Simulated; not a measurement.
Theory: DFT PBE, scalar-relativistic, plane waves, PAW. All cells share a 420 eV cutoff and Γ-centred k meshes spaced at most about 0.3 Å⁻¹ (about 0.25 or finer for metals, 2π included). No spin polarisation.

All energies are static (0 K, no zero-point motion).

Two forms of LaZn₅ were relaxed alike.

A. Space group P-6m2 (No. 187), hexagonal, a = 4.966 Å, c = 5.857 Å. La is surrounded by 12 Zn at 3.25–3.27 Å; around Zn on a site of symmetry 3m lie 7 Zn at 2.81–2.85 Å, 1 Zn at 3.05 Å and 3 La at 3.25 Å; Zn on a site of symmetry mm2 is surrounded by 4 Zn at 2.45–2.51 Å, 4 Zn at 2.85 Å and 2 La at 3.27 Å.

B. Space group P6/mmm (No. 191), hexagonal, a = 5.474 Å, c = 4.264 Å. Around La lie 6 Zn at 3.16 Å, 12 Zn at 3.47 Å and 2 La at 4.26 Å; around Zn on a site of symmetry -6m2 lie 6 Zn at 2.65 Å, 3 La at 3.16 Å and 3 Zn at 3.16 Å; around Zn on a site of symmetry mmm lie 8 Zn at 2.65–2.74 Å and 4 La at 3.47 Å.

Question: Which would you expect to be lower, and how large is the difference?

Answer: B is lower, by 210 meV/atom. A has space group P-6m2 (No. 187), 20.8 Å³/atom and no gap on its mesh; B has the CaCu5 type, space group P6/mmm (No. 191), 18.4 Å³/atom and no gap. Counting all near atoms (those within 1.25 times the shortest distance at each site; a plus sign parts nearer from farther groups; a slash parts the counts of unlike sites), A has La 12, Zn 4+4/11 and B has La 18, Zn 8/6+6. The denser one is the lower, and pressure would at first widen the difference. Origin: A, invented; B, reached from a measured cell (COD), among other starts.

Cells relaxed within their symmetry can be saddle points.
